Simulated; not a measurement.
# SiH8N2F6, one structure, two calculations

Cell: an entry of the Crystallography Open Database (COD) whose atoms were relaxed with PBE, the cell held.

Space group P6_3mc (No. 186); a = 5.8955, c = 9.5990 Å, γ = 120.00°.

| site | Wyckoff | site symmetry | x | y | z |
| --- | --- | --- | --- | --- | --- |
| Si | 2b | 3m. | 0.3333 | 0.6667 | 0.2436 |
| H3 | 6c | .m. | 0.5715 | 0.1430 | 0.4034 |
| H9 | 6c | .m. | 0.8093 | 0.9047 | 0.5542 |
| H15 | 2b | 3m. | 0.6667 | 0.3333 | 0.2612 |
| H17 | 2a | 3m. | 0.0000 | 0.0000 | 0.6962 |
| N19 | 2b | 3m. | 0.6667 | 0.3333 | 0.3682 |
| N21 | 2a | 3m. | 0.0000 | 0.0000 | 0.5891 |
| F23 | 6c | .m. | 0.0583 | 0.5292 | 0.1408 |
| F29 | 6c | .m. | 0.1955 | 0.3911 | 0.3478 |

One atom of each set is listed.

First run. Level of theory: DFT, PBE, plane waves and PAW, scalar-relativistic, 420 eV cutoff, Γ-centred 4×4×2 k-points, Fermi–Dirac smearing 0.02 eV.

```tsv
site	V_zz (10²¹ V/m²)	η
H3	3.08	0.01
H9	3.08	0.01
H15	3.15	0.00
H17	3.15	0.00
N19	0.092	0.00
N21	0.14	0.00
F23	11.84	0.01
F29	11.86	0.09
```

Second run. The same atoms and settings, except that the functional is r2SCAN and the cutoff is 500 eV.

**Question.** What does the second run give?

**Answer.** 

```csv
site,V_zz,η,change of V_zz
H3,3.01,0.01,-0.07
H9,3.01,0.00,-0.07
H15,3.07,0.00,-0.08
H17,3.08,0.00,-0.07
N19,0.092,0.00,0.00
N21,0.16,0.00,+0.02
F23,11.93,0.00,+0.09
F29,11.95,0.08,+0.09
```

The largest change of V_zz is on F23, from 11.84 to 11.93. In per cent, |V_zz| changes by -2 on H, +1 on F (all sites that start above 0.5). Sites with |V_zz| of 0.02 or less aren't listed.

The lattice is static: at room temperature ammonium may turn and average the couplings of its hydrogen. The entry's hydrogen positions were far off; the other atoms hardly move on relaxation.
For the second run: At this cell the principal stresses reach 5 GPa in size with r2SCAN, which can matter for small gradients. The largest force is 0.5 eV/Å, so the atoms aren't at the calculated equilibrium and relaxing them would move these values.

Of two timed runs behind this (inputs of 34 atoms), the shorter needed 62 s of wall time and the longer 2.8 min, on one thread of Arm Neoverse V1. Launch command: `dft run input.yaml --threads 1 --pin off --max-ram 2560MiB --backend cpu --events-out ev --progress --plain --runs-dir out`. The hosts were shared, so the times are rough. The program was a development build.
